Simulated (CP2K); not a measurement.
The system is ScB2.

```
Sc B
1.0
     3.15000    0.00000    0.00000
    -1.57500    2.72798    0.00000
     0.00000    0.00000    3.52000
Sc B
1 2
Direct
  0.00000 0.00000 0.00000
  0.66667 0.33333 0.50000
  0.33333 0.66667 0.50000
```

Base run:

| Property | Result |
| --- | --- |
| Program | CP2K 2026.2 |
| Functional | SCAN |
| Potentials or basis | POTENTIAL_UZH Sc GTH-SCAN-q11, B GTH-SCAN-q3; TZVP-MOLOPT-SCAN-GTH basis |
| Density cutoff | 9184 eV |
| k mesh | 10 × 10 × 8 |
| Occupations | fermi-dirac, width 0.1 eV |
| Spin | no spin polarisation |

Its results: band gap on the k mesh none (metal or under the smearing width); pressure -2.5 GPa.

The run is repeated on the same cell with these changes: functional from SCAN to r2SCAN; occupations from fermi-dirac, width 0.1 eV to fermi-dirac, width 0.01 eV. What comes out?

Band gap on the k mesh none (metal or under the smearing width); pressure -1.7 GPa.

Caveats: the basis of atomic orbitals isn't converged, which shifts pressures, moduli and gaps.

Wall-clock times with 3 atoms in the input: r2SCAN band structure, 7.4 min; SCAN band structure, 8.6 min. They ran on one thread of Intel Xeon Platinum 8375C (Ice Lake). Launch command: `OMP_NUM_THREADS=1 cp2k.psmp -i scb2_bands.inp -o scb2_bands.out`. Each time covers all that its run computed. The hosts were shared with other jobs.
